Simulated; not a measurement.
## HfRu under pressure: fit and missing row

HfRu, Pm-3m, a = 3.209 Å. The structure is a COD entry; whether it is the stable form wasn't checked. The program: PBEsol, PAW, 420 eV, Γ-centred 14×14×14 mesh on 2 atoms, Gaussian smearing 0.10 eV; no spin polarisation. Cell and atoms are relaxed at each pressure, and no other structure is tried, so the rows at high pressure may lie past a change of phase.

| V (Å³/atom) | P (GPa) |
| --- | --- |
| ? | 39.99 |
| 15.253 | 20.00 |
| 15.821 | 10.00 |
| 16.147 | 5.06 |
| 16.372 | 1.93 |
| 16.519 | 0.00 |
| 16.684 | -2.06 |

Q: Take V0 = 16.519 Å³/atom, fit the third-order Birch–Murnaghan form to the other rows, and predict the missing volume.

A: With the Eulerian strain f = ½[(V0/V)^(2/3) − 1] and y = P/[3f(1 + 2f)^(5/2)], the form is the line y = B0 + 1.5 B0 (B0′ − 4) f. Rows (f, y): 0.02730, 213.8; 0.01460, 212.5; 0.00765, 212.3; 0.00299, 212.0; -0.00330, 211.6. Means f = 0.009848, y = 212.44; Σ(Δf)² = 0.0005519, ΣΔfΔy = 0.03839; the slope is their ratio. y = 211.8 + 69.56 f GPa, so B0 = 211.8 GPa and B0′ = 4 + 2 × (69.56)/(3 × 211.8) = 4.22. P = 39.99 GPa is met at f = 0.04902 (y = 215.21), so V = V0 (1 + 2f)^(−3/2) = 14.357 Å³/atom. The run gave 14.353 Å³/atom, so the fit is 0.004 Å³/atom too high, a small miss on the scale of the series. The form still works here, 91 % of the fitted range beyond its end.

Spin–orbit coupling is left out, which can shift energies with elements as heavy as these.

Time and hardware: 7 of the runs behind this (inputs of 2 atoms) took 4.5 to 29 s of wall time each (median 8 s), on one thread of AMD EPYC 9R45 (Zen 5) or Arm Neoverse V2. Of these: PBEsol cell relaxation, 29 s. Launch command of the longest: `dft run input.yaml --threads 1 --pin off --max-ram 3072MiB --backend cpu --events-out ev --progress --plain --runs-dir out`. The hosts were shared with other jobs. The program was a development build.
